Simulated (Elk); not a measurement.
# Pb (Fd-3m) in Elk: notebook, part 2 of 2

Elk 11.2.3 (patched build).

### Step 5. Single point, PBE (atoms moved at random, drawn with an rms of 0.05 Å)

Contents of elk.in:

```
tasks
  0

xctype
  20

rgkmax
  10.0

gmaxvr
  20.0

lmaxapw
  10

lmaxo
  10

nrmtscf
  1.5

nxlo
  2

lorbcnd
  .true.

nempty
  8

epspot
  1e-06

epsengy
  1e-05

maxscl
  120

stype
  3

swidth
  0.001837466

tforce
  .true.

sppath
  './'

avec
  0.00000000000 6.49876824747 6.49876824747
  6.49876824747 0.00000000000 6.49876824747
  6.49876824747 6.49876824747 0.00000000000

atoms
  1
  'Pb.in'
  2
  0.2423290000 0.2487010000 0.2487110000   0.000 0.000 0.000
  0.0096820000 -0.0173760000 0.0178080000   0.000 0.000 0.000

ngridk
  7 7 7
```

Contents of Pb.in:

```
 'Pb'                                       : spsymb
 'lead'                                     : spname
  -82.0000                                  : spzn
   377702.4943                              : spmass
  0.220863E-06    2.5700    53.2955    700    : rminsp, rmt, rmaxsp, nrmt
  24                                        : nstsp
   1   0   1   2.00000  T                   : nsp, lsp, ksp, occsp, spcore
   2   0   1   2.00000  T
   2   1   1   2.00000  T
   2   1   2   4.00000  T
   3   0   1   2.00000  T
   3   1   1   2.00000  T
   3   1   2   4.00000  T
   3   2   2   4.00000  T
   3   2   3   6.00000  T
   4   0   1   2.00000  T
   4   1   1   2.00000  T
   4   1   2   4.00000  T
   4   2   2   4.00000  T
   4   2   3   6.00000  T
   4   3   3   6.00000  T
   4   3   4   8.00000  T
   5   0   1   2.00000  T
   5   1   1   2.00000  T
   5   1   2   4.00000  T
   5   2   2   4.00000  F
   5   2   3   6.00000  F
   6   0   1   2.00000  F
   6   1   1   1.00000  F
   6   1   2   1.00000  F
   1                                        : apword
    0.1500   0  F                           : apwe0, apwdm, apwve
   0                                        : nlx
   5                                        : nlorb
   0   2                                    : lorbl, lorbord
    0.1500   0  F                           : lorbe0, lorbdm, lorbve
    0.1500   1  F
   1   2                                    : lorbl, lorbord
    0.1500   0  F                           : lorbe0, lorbdm, lorbve
    0.1500   1  F
   2   2                                    : lorbl, lorbord
    0.1500   0  F                           : lorbe0, lorbdm, lorbve
    0.1500   1  F
   2   2                                    : lorbl, lorbord
    0.1500   0  F                           : lorbe0, lorbdm, lorbve
   -0.7322   0  T
   0   2                                    : lorbl, lorbord
    0.1500   0  F                           : lorbe0, lorbdm, lorbve
   -0.4439   0  T
```

Potentials or basis: APW+lo converged.

Run with:

```
> OMP_NUM_THREADS=2 elk
```

INFO.OUT:

```text
┌─────────────────────────┐
│ Elk code version 11.2.3 │
└─────────────────────────┘

All units are atomic (Hartree, Bohr, etc.)

┌─────────────────────────────────────────────────┐
│ Ground-state run starting from atomic densities │
└─────────────────────────────────────────────────┘

Lattice vectors :
   0.000000000       6.498768247       6.498768247
   6.498768247       0.000000000       6.498768247
   6.498768247       6.498768247       0.000000000

Reciprocal lattice vectors :
 -0.4834135538      0.4834135538      0.4834135538
  0.4834135538     -0.4834135538      0.4834135538
  0.4834135538      0.4834135538     -0.4834135538

Unit cell volume      :    548.9378099
Brillouin zone volume :   0.4518730701

Muffin-tin inner radius fraction :   0.1000000000E-01

Nuclei treated as point charges

Species : 1 (Pb)
 parameters loaded from : Pb.in
 name : lead
 nuclear charge    :   -82.00000000
 electronic charge :    82.00000000
 atomic mass :    377702.4943
 muffin-tin radius :    2.570000000
 number of radial points in muffin-tin :   1049
 inner part over the whole radius :   0.9909203114E-02
 number on inner part of muffin-tin    :    759
 approximate nuclear radius :   0.1047603524E-03
 number of mesh points to nuclear radius :    414
 atomic positions (lattice), magnetic fields (Cartesian) :
  1 :   0.11632350  0.13303850  0.11545150    0.00000000  0.00000000  0.00000000
  2 :  -0.11632350 -0.13303850 -0.11545150    0.00000000  0.00000000  0.00000000

Total number of atoms per unit cell :    2
Total muffin-tin volume :    142.2060178
 ratio of muffin-tin to unit cell volume :   0.2590567004

Spin treatment :
 spin-unpolarised

Number of Bravais lattice symmetries :   48
Number of crystal symmetries         :    2
Crystal has inversion symmetry
Real symmetric eigensolver will be used

k-point grid :      7     7     7
k-point offset :    0.000000000       0.000000000       0.000000000
k-point set is reduced with full crystal symmetry group
Total number of k-points :      172

Muffin-tin radius times maximum |G+k| :    10.00000000
 using average radius
Maximum |G+k| for APW functions       :    3.891050584
Maximum (1/2)|G+k|²                   :    7.570137322
Maximum |G| for potential and density :    20.00000000
Constant for pseudocharge density :   13
 order of it for each species :   20
 order of it for pair densities of each species (exact exchange by exxq0 0: 24) :   19
Radial integration step length :    1

G-vector grid sizes :     60    60    60
Number of G-vectors :    74177

Maximum angular momentum used for
 APW functions            :   10
 outer part of muffin-tin :   10
 inner part of muffin-tin :    2

Total nuclear charge    :   -164.0000000
Total core charge       :    136.0000000
Total valence charge    :    28.00000000
Total excess charge     :    0.000000000
Total electronic charge :    164.0000000

Effective Wigner radius, rₛ :   0.9279620792

Number of empty states         :     16
Total number of valence states :     31
Total number of core states    :    136

Conduction state local-orbitals added automatically
Third-order local-orbitals added for an l without core states : F
Total number of local-orbitals :    304

Exchange-correlation functional :     20     0     0
 Perdew-Burke-Ernzerhof, Phys. Rev. Lett. 77, 3865 (1996)
 gradient requirement :    1
 generalised gradient approximation (GGA)

Smearing type :    3
 Fermi-Dirac
Smearing width :   0.1837466000E-02
Effective electronic temperature (K) :    580.2258717

Mixing type :    3
 Broyden mixing, J. Phys. A: Math. Gen. 17, L317 (1984)

Kohn-Sham potential initialised from atomic data

┌──────────────────────────────┐
│ Self-consistent loop started │
└──────────────────────────────┘

┌─────────────────┐
│ Loop number : 1 │
└─────────────────┘

Energies :
 Fermi                       :     0.51796402531008E-01
 sum of occupied eigenvalues :     -25915.821590004
 electron kinetic            :      48739.652260774
 core electron kinetic       :      48482.451754028
 Coulomb                     :     -89816.928654568
 Coulomb potential           :     -73624.195891251
 nuclear-nuclear             :     -2785.2973520166
 electron-nuclear            :     -100477.66937488
 Madelung                    :     -53004.830708943
 xc potential                :     -1031.2779595267
 exchange                    :     -770.51067033801
 correlation                 :     -10.085326722646
 electron entropic           :    -0.12514999143291E-03
 total energy                :     -41857.872516005

Density of states at Fermi energy :    11.52928778
 (states/Hartree/unit cell)

Estimated indirect band gap :   0.3959624326E-02
 from k-point 34 to k-point 68
Estimated direct band gap   :   0.9949460775E-02
 at k-point 34

Charges :
 core                        :    136.0000000
 valence                     :    28.00000000
 interstitial                :    4.276059963
 muffin-tins (core leakage)
  species : 1 (Pb)
   atom 1                    :    79.86197002     (  0.3618821762E-02)
   atom 2                    :    79.86197002     (  0.3618821762E-02)
 total in muffin-tins        :    159.7239400
 total calculated charge     :    163.9927649
 total charge                :    164.0000000
 error                       :   0.7235082161E-02

┌─────────────────┐
│ Loop number : 2 │
└─────────────────┘

Energies :
 Fermi                       :     0.52662377487861E-01
 sum of occupied eigenvalues :     -25915.732265647
 electron kinetic            :      48737.847943901
 core electron kinetic       :      48480.869791746
 Coulomb                     :     -89816.958681192
 Coulomb potential           :     -73624.127891035
 nuclear-nuclear             :     -2785.2973520166
 electron-nuclear            :     -100477.78941098
 Madelung                    :     -53004.894735675
 xc potential                :     -1029.4523185139
 exchange                    :     -770.51274114975
 correlation                 :     -10.085356262165
 electron entropic           :    -0.12521656668894E-03
 total energy                :     -41859.708959919

Density of states at Fermi energy :    11.53626693
 (states/Hartree/unit cell)

Estimated indirect band gap :   0.3954888423E-02
 from k-point 34 to k-point 68
Estimated direct band gap   :   0.9935897800E-02
 at k-point 34

Charges :
 core                        :    136.0000000
 valence                     :    28.00000000
 interstitial                :    4.275090382
 muffin-tins (core leakage)
  species : 1 (Pb)
   atom 1                    :    79.86245481     (  0.3617053590E-02)
   atom 2                    :    79.86245481     (  0.3617053590E-02)
 total in muffin-tins        :    159.7249096
 total calculated charge     :    163.9927685
 total charge                :    164.0000000
 error                       :   0.7231547943E-02

RMS change in Kohn-Sham potential (target) :   0.1211820447     (  0.1000000000E-05)
Absolute change in total energy (target)   :    1.836443914     (  0.1000000000E-04)

[... 14 loops left out; their totals and residuals stand in TOTENERGY.OUT and RMSDVS.OUT ...]

┌──────────────────┐
│ Loop number : 17 │
└──────────────────┘

Energies :
 Fermi                       :     0.15846816779725
 sum of occupied eigenvalues :     -25900.672722797
 electron kinetic            :      48740.440216528
 core electron kinetic       :      48480.958254629
 Coulomb                     :     -89817.065365493
 Coulomb potential           :     -73619.302953154
 nuclear-nuclear             :     -2785.2973520166
 electron-nuclear            :     -100481.82800656
 Madelung                    :     -53007.413888916
 xc potential                :     -1021.8099861720
 exchange                    :     -770.59549237617
 correlation                 :     -10.086747835493
 electron entropic           :    -0.13086189115355E-03
 total energy                :     -41857.307520038

Density of states at Fermi energy :    12.02363379
 (states/Hartree/unit cell)

Estimated indirect band gap :   0.3403223289E-02
 from k-point 34 to k-point 26
Estimated direct band gap   :   0.6513338634E-02
 at k-point 26

Charges :
 core                        :    136.0000000
 valence                     :    28.00000000
 interstitial                :    4.210687842
 muffin-tins (core leakage)
  species : 1 (Pb)
   atom 1                    :    79.89465608     (  0.3505053876E-02)
   atom 2                    :    79.89465608     (  0.3505053876E-02)
 total in muffin-tins        :    159.7893122
 total calculated charge     :    163.9929923
 total charge                :    164.0000000
 error                       :   0.7007712207E-02

RMS change in Kohn-Sham potential (target) :   0.6093786319E-08 (  0.1000000000E-05)
Absolute change in total energy (target)   :   0.2803571988E-05 (  0.1000000000E-04)

Convergence targets achieved

┌──────────────────┐
│ Loop number : 18 │
└──────────────────┘

Energies :
 Fermi                       :     0.15846816731210
 sum of occupied eigenvalues :     -25900.672722890
 electron kinetic            :      48740.440216529
 core electron kinetic       :      48480.958254597
 Coulomb                     :     -89817.065365558
 Coulomb potential           :     -73619.302953285
 nuclear-nuclear             :     -2785.2973520166
 electron-nuclear            :     -100481.82800659
 Madelung                    :     -53007.413888915
 xc potential                :     -1021.8099861341
 exchange                    :     -770.59549237680
 correlation                 :     -10.086747835475
 electron entropic           :    -0.13086189231479E-03
 total energy                :     -41857.307520103

Density of states at Fermi energy :    12.02363392
 (states/Hartree/unit cell)

Estimated indirect band gap :   0.3403222650E-02
 from k-point 34 to k-point 26
Estimated direct band gap   :   0.6513337745E-02
 at k-point 26

Charges :
 core                        :    136.0000000
 valence                     :    28.00000000
 interstitial                :    4.210687848
 muffin-tins (core leakage)
  species : 1 (Pb)
   atom 1                    :    79.89465608     (  0.3505053873E-02)
   atom 2                    :    79.89465608     (  0.3505053873E-02)
 total in muffin-tins        :    159.7893122
 total calculated charge     :    163.9929923
 total charge                :    164.0000000
 error                       :   0.7007712201E-02

┌──────────────────────────────┐
│ Self-consistent loop stopped │
└──────────────────────────────┘

Warning : core states of species 1 leak from the muffin-tin :   0.3505053873E-02

Wrote STATE.OUT

Warning : forces can be off the total's slope at a low rgkmax or by a GGA

Forces :
 species :    1 (Pb)
  atom :    1
   Hellmann-Feynman          :     0.42083232    0.21752288   -0.08435258
   IBS                       :    -0.41961494   -0.20483400    0.08511302
   total force               :     0.00121737    0.01268888    0.00076044
   total magnitude           :     0.01276981
  atom :    2
   Hellmann-Feynman          :    -0.42083232   -0.21752288    0.08435258
   IBS                       :     0.41961494    0.20483400   -0.08511302
   total force               :    -0.00121737   -0.01268888   -0.00076044
   total magnitude           :     0.01276981
```

Wall time 11 min (2 threads of Arm Neoverse V1, shared host); peak memory 0.43 GiB.

Results:

| Property | Result |
| --- | --- |
| Free energy | -1138995.3621 eV |
| Largest force | 0.657 eV/Å |
| Band gap on the k mesh | none (metal or under the smearing width) |
| Density of states at the Fermi level | 0.44 states/eV per cell |

Forces in eV/Å, atoms in the order of the input:
```
Pb   0.063  0.652  0.039
Pb  -0.063 -0.652 -0.039
```

Caveat: forces at this basis size can be off by some per cent; some core charge leaks from the spheres.

### Step 6. Overview

| level | cell | tasks | muffin-tin radii | lmaxo | tshift | gap on the mesh (eV) | largest force (eV/Å) |
| --- | --- | --- | --- | --- | --- | --- | --- |
| PBEsol | as given | [0, 33, 43, 53] | Pb 2.64 bohr | 8 | no | none | - |
| PBEsol | atoms moved at random, drawn with an rms of 0.05 Å | [0] | Pb 2.57 bohr | 10 | - | none | 0.62 |
| PBE | as given | [0, 33, 43, 53] | Pb 2.64 bohr | 8 | no | none | - |
| PBE | atoms moved at random, drawn with an rms of 0.05 Å | [0] | Pb 2.57 bohr | 10 | - | none | 0.66 |

Alike in all rows: task single point; potentials or basis APW+lo converged; no spin polarisation; k mesh 7 × 7 × 7; smearing fermi-dirac 0.05 eV; rgkmax 10.

Caveats: forces at this basis size can be off by some per cent; some core charge leaks from the spheres.

Compare energies only between runs with the same functional and basis.
